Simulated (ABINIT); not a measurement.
Crystal: MnRh.

```
Rh Mn
1.0
     3.04400    0.00000    0.00000
     0.00000    3.04400    0.00000
     0.00000    0.00000    3.04400
Rh Mn
1 1
Direct
  0.50000 0.50000 0.50000
  0.00000 0.00000 0.00000
```

Alike in all runs: program ABINIT 10.8.3 (patched build); functional PBE; potentials or basis JTH PAW PBE v2.0; cutoff 707 eV; k mesh 9 × 9 × 9; occupations fermi-dirac, width 0.05 eV.

Starts and where they ended:

```tsv
start	free energy over the lowest (meV/atom)	net moment (μB)	site or absolute moments (μB)	gap
collinear spin, ferromagnetic start of up to 5 μB	0.0	4.08	Rh +0.52; Mn +3.42	none (metal or under the smearing width)
collinear spin, antiferromagnetic start of up to 4 μB	0.0	-4.08	Rh -0.52; Mn -3.42	none (metal or under the smearing width)
collinear spin, ferromagnetic start of up to 4 μB	0.0	4.08	Rh +0.52; Mn +3.42	none (metal or under the smearing width)
no spin polarisation	630.0	-	-	none (metal or under the smearing width)
collinear spin, ferrimagnetic start of up to 2 μB	0.0	-4.08	Rh -0.52; Mn -3.42	none (metal or under the smearing width)
```

Allowing spin polarisation gains 630 meV/atom. A still lower state may exist.

Caveats: small starting moments can end in a higher magnetic state in this program (some runs).

Run times: 5 timed runs behind this (PBE single point; inputs of 2 atoms) took 58 s to 2 min of wall time each (median 1.7 min), on one thread of Arm Neoverse V2. Launch command: `abinit run.abi > log 2>&1`. The hosts were shared with other jobs.
